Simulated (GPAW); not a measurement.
The system is TePtSe.

```
Pt Te Se
1.0
     3.90767    0.00000    0.00000
    -1.95383    3.38414    0.00000
     0.00000    0.00000    5.34241
Pt Te Se
1 1 1
Direct
  0.33333 0.66667 0.99249
  0.00000 0.00000 0.25261
  0.66667 0.33333 0.75490
```

The cell comes from a database or a generator and needn't be the stable form of this composition.

| Item | Value |
| --- | --- |
| Program | GPAW 26.7.0 |
| Task | relaxation of cell and atoms |
| Functional | PBEsol |
| Dispersion | D3(BJ)+ATM |
| Potentials or basis | PAW data sets generated in the run's folder for this functional |
| Cutoff | 600 eV |
| Basis | pw |
| k mesh | 6 × 6 × 4 |
| Occupations | fermi-dirac, width 0.05 eV |
| Spin | no spin polarisation |

At the start: pressure -5.5 GPa; volume 23.55 Å³/atom.

Q: How do energy, volume and symmetry change on relaxing?

A: Over 13 steps the energy falls by 64.1 meV/atom and the volume is 20.89 Å³/atom (-11.3 %); space group P3m1 (No. 156, to 0.05 Å).

Step by step:
```tsv
step	energy change (eV)	largest force (eV/Å)	pressure (GPa)	volume (Å³)
1	0.0000	0.0380	-5.49	70.65
2	-0.0252	0.1141	-4.36	69.84
3	-0.0742	0.6505	0.42	66.66
4	-0.0857	0.6171	0.65	66.21
5	-0.1484	0.3448	2.50	61.45
6	-0.1634	0.2062	0.23	63.29
7	-0.1676	0.1806	0.05	63.20
8	-0.1818	0.2562	-0.30	62.76
9	-0.1854	0.2528	-0.25	62.75
10	-0.1890	0.2391	0.01	62.73
11	-0.1908	0.1878	0.16	62.69
12	-0.1921	0.0686	0.16	62.66
13	-0.1923	0.0180	0.06	62.67
```

Final structure:
```
CELL_PARAMETERS angstrom
3.87966 0.00000 0.00000
-1.93983 3.35988 0.00000
0.00000 0.00000 4.80756
ATOMIC_POSITIONS crystal
Pt 0.33333 0.66667 0.99102
Te 0.00000 0.00000 0.27551
Se 0.66667 0.33333 0.73346
```

Caveat: the real-space grid changes only in steps as the cell moves; pairwise dispersion overbinds metals, which lowers pressure and volume.

The GPAW run behind this (3 atoms in its input) took 6.9 min of wall time on one thread of Arm Neoverse V1. The host was shared with other jobs, which can slow a run.
